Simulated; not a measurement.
CaGe2Pd2:

```
Pd Ge Ca
1.0
    -2.15458    2.15458    5.05605
     2.15458   -2.15458    5.05605
     2.15458    2.15458   -5.05605
Pd Ge Ca
2 2 1
Direct
  0.25000 0.75000 0.50000
  0.75000 0.25000 0.50000
  0.62379 0.62379 0.00000
  0.37621 0.37621 0.00000
  0.00000 0.00000 0.00000
```

The cell is a database's computed one.

| Item | Value |
| --- | --- |
| Program | unnamed code |
| Task | relaxation of cell and atoms |
| Functional | PBEsol |
| Dispersion | D3(BJ) |
| Potentials or basis | built-in PAW |
| Cutoff | 420 eV (not typed: the program's choice for these potentials) |
| k mesh | 9 × 9 × 9 |
| Occupations | fermi-dirac, width 0.05 eV |
| Spin | no spin polarisation |

At the start: volume 18.78 Å³/atom.

**Question.** Where does the relaxation end?

**Answer.** It ends after 6 steps and the volume is 17.65 Å³/atom (-6.0 %); space group I4/mmm (No. 139, to 0.05 Å).

Step by step:
```csv
step,energy change (eV),largest force (eV/Å),volume (Å³)
1,0.0000,0.1363,93.89
2,-0.1046,0.2188,87.72
3,-0.1098,0.0591,88.39
4,-0.1109,0.0089,88.27
5,-0.1109,0.0052,88.24
6,-0.1095,0.0054,88.24
```

Final structure:
```xyz
5
Lattice="-2.0904 2.0904 5.0488 2.0904 -2.0904 5.0488 2.0904 2.0904 -5.0488" Properties=species:S:1:pos:R:3 pbc="T T T"
Pd    2.0904    0.0000    2.5244
Pd    0.0000    2.0904    2.5244
Ge    0.0000    0.0000    6.2668
Ge    0.0000    0.0000    3.8309
Ca    0.0000    0.0000    0.0000
```

Caveat: the plane-wave basis is chosen anew once the cell has moved, so the energies of steps on either side of that aren't comparable; the PAW data sets come from PBE, with cores solved anew for the run's functional, which leaves a small shift of forces and pressure.

Time and hardware: the PBEsol+D3(BJ) cell relaxation behind this (5 atoms in its input) took 41 s (wall time) on 2 threads of Intel Xeon Platinum 8175M (Skylake/Cascade Lake), with a peak memory of 0.64 GiB. The command was `dft run input.yaml --threads 2 --pin off --max-ram 5632MiB --backend cpu --events-out ev --progress --plain --runs-dir out`. The host was shared with other jobs. The program was a development build.
